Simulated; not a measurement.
The system is FeSb.

```
Sb Fe
1.0
     4.06000    0.00000    0.00000
    -2.03000    3.51606    0.00000
     0.00000    0.00000    5.13000
Sb Fe
2 2
Cartesian
  2.0300 1.1720 3.8475
  0.0000 2.3440 1.2825
  0.0000 0.0000 2.5650
  0.0000 0.0000 0.0000
```

* Program: an electronic-structure code
* Task: relaxation of cell and atoms
* Functional: PBEsol
* Potentials or basis: JTH PAW
* Cutoff: 1950 eV (not typed: the program's choice for these potentials)
* k mesh: 8 × 8 × 5
* Occupations: fermi-dirac, width 0.05 eV
* Spin: collinear spin, ferromagnetic start
* Starting moments: [0.0, 0.0, 3.0, 3.0] μB

At the start: volume 18.31 Å³/atom.

Q: How do energy, volume and symmetry change on relaxing?

A: It ends after 5 steps and the volume is 16.64 Å³/atom (-9.1 %); space group P6_3/mmc (No. 194, to 0.05 Å); moment 2.24 μB per cell.

Step by step:
```tsv
step	energy change (eV)	largest force (eV/Å)	volume (Å³)
1	0.0000	0.0000	73.23
2	-0.2151	0.0000	65.07
3	-0.2295	0.0000	67.12
4	-0.2314	0.0000	66.57
5	-0.2312	0.0000	66.57
```

Final structure:
```
Sb Fe
1.0
     3.94600    0.00000    0.00000
    -1.97300    3.41733    0.00000
     0.00000    0.00000    4.93672
Sb Fe
2 2
Direct
  0.66667 0.33333 0.75000
  0.33333 0.66667 0.25000
  0.00000 0.00000 0.50000
  0.00000 0.00000 0.00000
```

Caveat: the plane-wave basis is chosen anew once the cell has moved, so the energies of steps on either side of that aren't comparable; only a ferromagnetic start was run, and an antiferromagnetic order may lie lower in energy.

Cost: the PBEsol cell relaxation behind this (4 atoms in its input) took 4.8 min of wall time on 2 threads of Intel Xeon Platinum 8259CL (Skylake/Cascade Lake), with a peak memory of 1.7 GiB. The command was `dft run input.yaml --threads 2 --pin off --max-ram 5632MiB --backend cpu --events-out ev --progress --plain --runs-dir out`. The host was shared, and the program was a development build.
